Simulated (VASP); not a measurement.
The system is Li3BrO.

```
Br O Li
1.0
     4.05600    0.00000    0.00000
     0.00000    4.05600    0.00000
     0.00000    0.00000    4.05600
Br O Li
1 1 3
Direct
  0.50000 0.50000 0.50000
  0.00000 0.00000 0.00000
  0.00000 0.00000 0.50000
  0.00000 0.50000 0.00000
  0.50000 0.00000 0.00000
```

```yaml
Program: VASP 6.6.1
Task: single point
Functional: PBE
Potentials_or_basis: VASP PAW PBE potentials, release 64 (Br, O, Li_sv)
Cutoff: 520 eV
k_mesh: 7 × 7 × 7
Occupations: fermi-dirac, width 0.05 eV
Spin: no spin polarisation
```

On this cell: largest force zero by symmetry; band gap on the k mesh 4.12 eV, indirect (least direct gap 4.47 eV).

The same run follows on a disturbed copy (atoms moved at random, drawn with an rms of 0.05 Å):

```
Br O Li
1.0
     4.05600    0.00000    0.00000
     0.00000    4.05600    0.00000
     0.00000    0.00000    4.05600
Br O Li
1 1 3
Direct
  0.50730 0.49985 0.49202
  0.00488 0.98785 0.98811
  0.98707 0.00549 0.50439
  0.00367 0.49454 0.99794
  0.50519 0.99767 0.99941
```

Q: What changes?

A: The energy moves by +3.4 meV/atom; largest force 0.316 eV/Å; band gap on the k mesh 4.11 eV, indirect (least direct gap 4.47 eV).

Forces on the atoms (eV/Å):
```
Br  -0.021 -0.093 -0.022
O   -0.056  0.237  0.201
Li   0.123 -0.104 -0.134
Li   0.024  0.019 -0.018
Li  -0.070 -0.058 -0.027
```

Caveats: an odd mesh through Γ misses points on the zone boundary, where band edges often lie.

Cost: of two timed runs behind this (PBE single point; inputs of 5 atoms), the shorter needed 12 s of wall time and the longer 87 s, on one MPI rank of Intel Xeon 6975P-C (Granite Rapids). Launch command: `mpirun -np 1 vasp_std > vasp.out`. The hosts were shared, so the times are rough.
